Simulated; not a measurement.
# Cu3Pt (Pm-3m): reference runs

Aim: a first look at Cu3Pt with PBE, on the cell as given and on a disturbed one.

Program: an electronic-structure code. These are calculated values, not measurements. Logs are shortened: lines on timing, memory, paths and dates and some standing lists are left out, and cuts for length are marked.

## (1) The structure

It takes space group Pm-3m (No. 221, cubic). The conventional cell has a = 3.710 Å, b = 3.710 Å, c = 3.710 Å, α = 90.00°, β = 90.00°, γ = 90.00°. Around Pt (site symmetry m-3m) lie 12 Cu at 2.62 Å. Around Cu (site symmetry 4/mmm) lie 4 Pt at 2.62 Å and 8 Cu at 2.62 Å.

## (2) Single point, PBE

input.yaml

```yaml
crystal:
  lattice:
    - [3.71, 0.0, 0.0]
    - [0.0, 3.71, 0.0]
    - [0.0, 0.0, 3.71]
  atoms:
    - { symbol: Pt, position: [0.0, 0.0, 0.0] }
    - { symbol: Cu, position: [0.5, 0.5, 0.0] }
    - { symbol: Cu, position: [0.5, 0.0, 0.5] }
    - { symbol: Cu, position: [0.0, 0.5, 0.5] }
hamiltonian:
  xc: pbe
  pseudopotentials: { kind: paw }
kpoints:
  mp_grid: { grid: [7, 7, 7] }
scf:
  occupations: { method: fermi_dirac, width: 0.05 }
output:
  forces: true
  stress: true
  eigenvalues: true
```

Potentials or basis: built-in PAW.

Launch:

```sh
dft run input.yaml --threads 2 --pin off --max-ram 5120MiB --backend cpu --events-out ev --progress --plain --runs-dir out
```

Standard output:

```text
Warning: RAYON_NUM_THREADS=2 ignored (pool sized by the plan → 2); use --threads N
Engine: dft, aarch64-unknown-linux-gnu
Pseudopotentials: kind: paw
Pseudopotential: Pt, paw, valence charge 18, recommended cutoff 420 eV (normal), Pt.paw
Pseudopotential: Cu, paw, valence charge 19, recommended cutoff 420 eV (normal), Cu.paw
Functional definition: PBE
  parameter kappa = 0.804
  parameter beta = 0.06672455060314922
  exchange = pbe_x(kappa = kappa, mu = beta*pi^2/3)
  correlation = pbe_c(beta = beta)
Crystal: 4 atoms, lattice volume = 51.065 Å³
Basis set: ecut = 420 eV, 1021 PW (Γ), exchange–correlation on 50×50×50 points (8 copies of the dense FFT grid, shifted against one another)
Bands: 45, of which v1, the nominal top of the filled ones, is band 38 counted from 1 (37 counted from 0)
Symmetry: 48 space group operations
Space group: Pm-3m (ITA 221), of the structure as read, at distance tolerance 3.7e-5 Å
k-points: 20 of 343
Non-local potential: Pt, projectors of the file, l = 0: 3, l = 1: 2, l = 2: 2, l = 3: 1
Non-local potential: Cu, projectors of the file, l = 0: 3, l = 1: 2, l = 2: 3, l = 3: 1
PAW form: soft (Blöchl's): semilocal exchange-correlation on the pseudo side does not see the compensation charge
PAW one-centre angular grid: Pt, 590 points (default); XC on 64 Gauss nodes
PAW one-centre angular grid: Cu, 590 points (default); XC on 64 Gauss nodes
Initial density: superposition of atomic densities (neutral atoms: chi_scale 0, normalization atom), corrected by the library's trained network
Initial wavefunctions: pseudopotential atomic-orbital guess
Functional: x = pbe(κ = 0.804, μ = 0.2195149727645171), c = pbe(β = 0.06672455060314922)
SCF iter   1: F=—  HF=-32399.070370 eV  |F-HF|=—  |Δ(HF+E_count)|=         —  Δρ=2.57e-3  dr2=2.69e-3  ethr=1.77e-3  ⟨swp⟩=6.2  Hψ=3006  notcnv=0  defer=3
preconditioner: auto → Kerker (q_TF=auto, 2.909 Å⁻¹)  [metal: Δε(μ)=0.051 eV  Ē_g=9.698 eV  σ=0.050 eV  W_gap=0.24  n_scr=18 (ndim 8)  ℏωp=34.1 eV  f_vac=0.000  D(μ)=2.30/eV (n_scr^D=18)]
SCF iter   2: F=—  HF=-32399.071315 eV  |F-HF|=—  |Δ(HF+E_count)|=   9.46e-4  Δρ=1.30e-3  dr2=6.59e-4  ethr=3.59e-6  ⟨swp⟩=2.0  Hψ=1577  notcnv=0  defer=9
SCF iter   3: F=—  HF=-32399.071364 eV  |F-HF|=—  |Δ(HF+E_count)|=   4.92e-5  Δρ=4.46e-4  dr2=7.02e-5  ethr=8.79e-7  ⟨swp⟩=2.1  Hψ=1297  notcnv=0  defer=9
SCF iter   4: F=—  HF=-32399.071341 eV  |F-HF|=—  |Δ(HF+E_count)|=   2.30e-5  Δρ=1.33e-4  dr2=4.77e-6  ethr=9.36e-8  ⟨swp⟩=2.1  Hψ=1242  notcnv=0  defer=9
SCF iter   5: F=—  HF=-32399.071343 eV  |F-HF|=—  |Δ(HF+E_count)|=   1.32e-6  Δρ=3.75e-5  dr2=7.85e-7  ethr=6.35e-9  ⟨swp⟩=2.0  Hψ=1379  notcnv=0  defer=9
SCF iter   6: F=-32399.071343 eV  HF=-32399.071343 eV  |F-HF|=1.37e-8  |Δ(HF+E_count)|=   4.71e-8  Δρ=1.13e-5  dr2=6.66e-8  ethr=1.33e-10  ⟨swp⟩=6.7  Hψ=3923  notcnv=0
SCF 1 converged in 6 iterations: F = -32399.071343 eV  dr2 = 6.66e-8
SCF converged after 6 iterations
Free energy (F): -32399.071343 eV
Harris-Foulkes:  -32399.071343 eV  (|F-HF|=1.37e-8)
Internal energy: -32399.053311 eV  (E = F + TS)
E sigma→0 (E₀):  -32399.062327 eV
Entropy (-TS):   -0.018032 eV (-4.508 meV/atom)
Fermi energy:    18.176351 eV
--- Per-component energies (eV) ---
  E_band       = -1189.422354
  E_kinetic    = 1538.548824
  E_local      = -13835.842732  (includes V_loc(G=0)·N_el)
  E_nonlocal   = 1372.983551
  E_hartree    = 6017.008842
  E_xc         = -530.650612
  E_vxc        = -649.809762  (∫ρ·V_xc dr)
  E_paw        = -14445.533160  (= ΣΔE_a)
  E_vpaw       = -1649.315458  (= ΣTr[D̂ρ^β])
  E_aug_tail   = 0.001009  (compensation charges beyond the density's cutoff)
  E_ewald      = -12515.569032
  E_smearing   = -0.018032  (= −TS)
  E_closure    = 0.000000  (closes the sum)
  Σ components = -32399.071343   (vs F -32399.071343, Δ=0.00e0)
--- Forces (eV/Å), atoms counted from 1 ---
  atom   1  Pt    -0.00000000    -0.00000000    -0.00000000
  atom   2  Cu     0.00000000     0.00000000     0.00000000
  atom   3  Cu     0.00000000    -0.00000000     0.00000000
  atom   4  Cu     0.00000000     0.00000000     0.00000000
  max |Σ_I F_I| component: 1.64e-28 eV/Å
--- Stress (GPa, compression-positive) ---
        2.715802      -0.000000       0.000000
        0.000000       2.715802       0.000000
        0.000000      -0.000000       2.715802
  P = ⅓ Tr σ = 2.7158 GPa (27.158 kbar)
--- Band table (eV; the first three rows and the last of 20) ---
  k-point 0: bands = ["-93.9959", "-93.9865", "-93.9865", "-79.7189", "-51.3965", "-51.3965", "-51.3965", "-51.3598", "-51.3598", "-51.3598", "-51.3426", "-51.3426", "-51.3426", "-33.9562", "-33.9562", "-33.9562", "8.9256", "12.7376", "12.7376", "13.6058", "13.6058", "13.6058", "13.8240", "15.4976", "15.4976", "15.4976", "16.3883", "16.3883", "16.8406", "16.9780", "16.9780", "16.9780", "17.5010", "17.5010", "18.0614", "18.0614", "18.0614", "20.0114", "20.0114", "20.0114", "25.2915", "26.9863", "26.9863", "29.7673", "29.7673"]
  k-point 1: bands = ["-93.9955", "-93.9869", "-93.9865", "-79.7189", "-51.3950", "-51.3950", "-51.3938", "-51.3601", "-51.3601", "-51.3598", "-51.3453", "-51.3437", "-51.3437", "-33.9578", "-33.9562", "-33.9562", "9.1801", "12.8452", "12.8565", "13.6783", "13.6935", "13.6935", "13.8909", "15.4155", "15.5614", "15.5614", "16.3192", "16.4108", "16.7102", "16.7102", "16.7754", "16.9782", "17.3335", "17.4164", "17.5648", "17.5648", "18.0523", "18.9200", "20.8460", "20.8460", "25.7594", "26.7422", "28.0986", "29.6060", "29.6060"]
  k-point 2: bands = ["-93.9944", "-93.9880", "-93.9865", "-79.7189", "-51.3913", "-51.3913", "-51.3866", "-51.3614", "-51.3614", "-51.3600", "-51.3528", "-51.3461", "-51.3461", "-33.9613", "-33.9562", "-33.9562", "9.9109", "12.9385", "13.1591", "13.8741", "13.9529", "13.9529", "14.1134", "15.1971", "15.7495", "15.7495", "15.9973", "15.9973", "16.1339", "16.4538", "16.5849", "16.7029", "16.9785", "16.9820", "16.9820", "17.2371", "17.4292", "18.0328", "22.4116", "22.4116", "26.0987", "26.2285", "28.2430", "28.2430", "28.9266"]
  k-point 19: bands = ["-93.9900", "-93.9895", "-93.9895", "-79.7187", "-51.4147", "-51.3855", "-51.3854", "-51.3854", "-51.3510", "-51.3510", "-51.3422", "-51.3422", "-51.3420", "-33.9620", "-33.9618", "-33.9618", "12.6172", "12.7367", "12.7367", "13.3895", "15.1654", "15.1654", "15.3901", "15.5069", "15.5069", "15.5310", "15.5310", "15.5977", "16.4110", "16.4422", "16.4422", "16.8549", "16.9386", "17.1894", "17.1894", "17.4060", "17.4060", "18.4416", "18.5944", "18.5944", "22.3783", "23.7271", "23.7271", "24.4476", "36.1960"]
```

It took 1.7 s on 2 threads of Arm Neoverse V1, shared host; peak memory 0.34 GiB.

What came out:

| Property | Result |
| --- | --- |
| Free energy | -32399.0713 eV |
| Pressure | 2.7 GPa |
| Band gap on the k mesh | none (metal or under the smearing width) |

Levels at points of the mesh, in eV from the Fermi level:
```tsv
k point	band 34	band 35	band 36	band 37	band 38	band 39	band 40	band 41
(0.00, 0.00, 0.00)	-0.68	-0.11	-0.11	-0.11	1.84	1.84	1.84	7.12
```

The run has no spin-orbit coupling, so splittings on Pt are missing.

## (3) Single point, PBE (atoms moved at random, drawn with an rms of 0.05 Å)

input.yaml

```yaml
crystal:
  lattice:
    - [3.71, 0.0, 0.0]
    - [0.0, 3.71, 0.0]
    - [0.0, 0.0, 3.71]
  atoms:
    - { symbol: Pt, position: [0.008713, -0.006233, -0.007631] }
    - { symbol: Cu, position: [0.503091, 0.504309, 0.005505] }
    - { symbol: Cu, position: [0.487351, 0.005967, 0.503761] }
    - { symbol: Cu, position: [0.010867, 0.504933, 0.524035] }
hamiltonian:
  xc: pbe
  pseudopotentials: { kind: paw }
kpoints:
  mp_grid: { grid: [7, 7, 7] }
scf:
  occupations: { method: fermi_dirac, width: 0.05 }
output:
  forces: true
  stress: true
  eigenvalues: true
```

Potentials or basis: built-in PAW.

Launch:

```sh
dft run input.yaml --threads 2 --pin off --max-ram 5120MiB --backend cpu --events-out ev --progress --plain --runs-dir out
```

Standard output:

```text
Warning: RAYON_NUM_THREADS=2 ignored (pool sized by the plan → 2); use --threads N
[... 2 set-up lines as earlier in the session ...]
[... 65 lines left out ...]
  k-point 1: bands = ["-93.9990", "-93.9890", "-93.9847", "-79.7242", "-51.3989", "-51.3983", "-51.3942", "-51.3651", "-51.3623", "-51.3586", "-51.3460", "-51.3442", "-51.3438", "-33.9682", "-33.9640", "-33.9603", "9.1781", "12.8269", "12.8460", "13.6520", "13.6767", "13.6920", "13.8885", "15.4161", "15.5465", "15.5575", "16.3098", "16.3916", "16.7028", "16.7074", "16.7690", "16.9657", "17.2869", "17.4028", "17.5703", "17.5883", "18.0465", "18.9716", "20.8542", "20.8628", "25.7506", "26.7089", "28.0527", "29.6305", "29.6535"]
  k-point 2: bands = ["-93.9984", "-93.9888", "-93.9855", "-79.7241", "-51.3960", "-51.3948", "-51.3873", "-51.3651", "-51.3617", "-51.3595", "-51.3529", "-51.3479", "-51.3464", "-33.9704", "-33.9650", "-33.9606", "9.9071", "12.9277", "13.1436", "13.8452", "13.9209", "13.9435", "14.1111", "15.2014", "15.7199", "15.7323", "15.9641", "16.0124", "16.1448", "16.4262", "16.5575", "16.6966", "16.9137", "17.0003", "17.0432", "17.2426", "17.5092", "18.0303", "22.4094", "22.4135", "26.0858", "26.2038", "28.2689", "28.2819", "28.9348"]
  k-point 171: bands = ["-93.9967", "-93.9908", "-93.9851", "-79.7241", "-51.3968", "-51.3836", "-51.3790", "-51.3752", "-51.3707", "-51.3595", "-51.3523", "-51.3496", "-51.3455", "-33.9702", "-33.9678", "-33.9632", "11.3851", "12.6528", "13.6738", "14.0321", "14.1557", "14.4107", "14.6457", "14.9575", "15.1317", "15.3222", "15.4940", "15.7203", "15.8989", "16.1457", "16.2762", "16.3119", "16.6944", "16.7718", "16.9543", "17.1376", "17.2839", "17.6475", "22.5712", "22.9369", "24.1709", "24.5991", "28.6842", "29.0873", "30.2142"]
```

Run time: 18 s. Hardware: 2 threads of Arm Neoverse V1, shared host; peak memory 0.52 GiB.

Results:

* Free energy: -32398.9831 eV
* Pressure: 3.8 GPa
* Largest force: 1.185 eV/Å
* Band gap on the k mesh: none (metal or under the smearing width)

Forces on the atoms (eV/Å):
```
Pt  -0.579  0.470  0.921
Cu   0.219 -0.208  0.172
Cu   0.657 -0.014 -0.265
Cu  -0.297 -0.248 -0.829
```

Stress tensor (GPa, compression positive):
```
 3.50 -0.07 -0.34
-0.07  4.10  0.52
-0.34  0.52  3.90
```

Levels at points of the mesh, in eV from the Fermi level:
| k point | band 33 | band 34 | band 35 | band 36 | band 37 | band 38 | band 39 | band 40 | band 41 | band 42 |
| --- | --- | --- | --- | --- | --- | --- | --- | --- | --- | --- |
| (0.00, 0.00, 0.00) | -0.71 | -0.68 | -0.14 | -0.14 | -0.13 | 1.85 | 1.86 | 1.89 | 7.09 | 8.75 |

Spin-orbit coupling is left out, which matters for the levels of Pt.
